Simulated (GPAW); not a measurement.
The system is TaS2.

```
CELL_PARAMETERS angstrom
3.33852 0.00000 0.00000
-1.66926 2.89124 0.00000
0.00000 0.00000 12.55107
ATOMIC_POSITIONS crystal
Ta 0.00000 0.00000 0.75000
Ta 0.00000 0.00000 0.25000
S 0.33333 0.66667 0.37347
S 0.66667 0.33333 0.87347
S 0.66667 0.33333 0.62653
S 0.33333 0.66667 0.12653
```

The cell is a database's computed one.

| Item | Value |
| --- | --- |
| Program | GPAW 26.7.0 |
| Task | relaxation of cell and atoms |
| Functional | revPBE |
| Dispersion | D3 |
| Potentials or basis | the program's PAW data sets (release 1.2.1) made for this functional |
| Cutoff | 600 eV |
| Basis | pw |
| k mesh | 6 × 6 × 2 |
| Occupations | fermi-dirac, width 0.05 eV |
| Spin | no spin polarisation |

At the start: pressure 0.5 GPa; volume 20.19 Å³/atom.

Question: Where does the relaxation end?

Answer: Over 14 steps the energy falls by 11.7 meV/atom and the volume is 19.09 Å³/atom (-5.5 %); space group P6_3/mmc (No. 194, to 0.05 Å).

The path:
```csv
step,energy change (eV),largest force (eV/Å),pressure (GPa),volume (Å³)
1,0.0000,0.4553,0.53,121.15
2,-0.0110,0.3207,-0.06,121.21
3,-0.0234,0.0300,-1.27,121.19
4,-0.0251,0.0035,-1.32,121.05
5,-0.0382,0.1284,-1.14,119.26
6,-0.0456,0.1256,-0.48,117.70
7,-0.0501,0.0424,0.36,116.49
8,-0.0521,0.0284,0.77,116.08
9,-0.0552,0.1088,1.11,115.71
10,-0.0601,0.1738,1.25,115.22
11,-0.0659,0.1665,0.95,114.68
12,-0.0691,0.0819,0.37,114.48
13,-0.0701,0.0154,0.04,114.50
14,-0.0703,0.0007,-0.01,114.52
```

Final structure:
```xyz
6
Lattice="3.3273 0.0000 0.0000 -1.6636 2.8815 0.0000 0.0000 0.0000 11.9450" Properties=species:S:1:pos:R:3 pbc="T T T"
Ta    0.0000    0.0000    8.9588
Ta    0.0000    0.0000    2.9863
S     0.0000    1.9210    4.5555
S     1.6636    0.9605   10.5280
S     1.6636    0.9605    7.3895
S     0.0000    1.9210    1.4170
```

Caveat: the k mesh is coarse (spacing up to 0.36 Å⁻¹), so the values aren't converged; the real-space grid changes only in steps as the cell moves.

The revPBE+D3 cell relaxation behind this (6 atoms in its input) needed 8.5 min on one thread of Arm Neoverse V2. The host was shared with other jobs, which can slow a run.
